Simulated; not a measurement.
BaZn: the effect of functional

Crystal: BaZn.

```xyz
2
Lattice="4.0785 0.0000 0.0000 0.0000 4.0785 0.0000 0.0000 0.0000 4.0785" Properties=species:S:1:pos:R:3 pbc="T T T"
Ba    0.0000    0.0000    0.0000
Zn    2.0393    2.0393    2.0393
```

The cell comes from a database or a generator and needn't be the stable form of this composition.

Alike in all runs:

* Program: an electronic-structure code
* Task: projected density of states
* Potentials or basis: built-in PAW
* k mesh: 4 × 4 × 4
* Occupations: fermi-dirac, width 0.05 eV
* Spin: no spin polarisation

```csv
functional,cutoff,pressure (GPa)
LDA,420 eV (not typed: the program's choice for these potentials),?
PBEsol,420 eV (not typed: the program's choice for these potentials),-1.8
r2SCAN,500 eV (not typed: the program's choice for these potentials),-0.6
HSE06,420 eV (not typed: the program's choice for these potentials),0.1
PBE0,420 eV (not typed: the program's choice for these potentials),-0.2
r2SCAN0,500 eV (not typed: the program's choice for these potentials),-0.3
```

Question: What does the run with functional LDA give?

Answer: Pressure -3.0 GPa.

Caveats: all runs use coarse meshes; the PAW data sets come from PBE, with cores solved anew for the run's functional, which leaves a small shift of forces and pressure; the thresholds are loose for stress (some runs).

Run times: 6 timed runs behind this (inputs of 2 atoms) took 0.88 to 23 s of wall time each (median 9.5 s), on 2 threads of Intel Xeon Platinum 8488C (Sapphire Rapids). Launch command: `dft run input.yaml --threads 2 --pin off --max-ram 5632MiB --backend cpu --events-out ev --progress --plain --runs-dir out`. The hosts were shared, so the times are rough. The program was a development build.
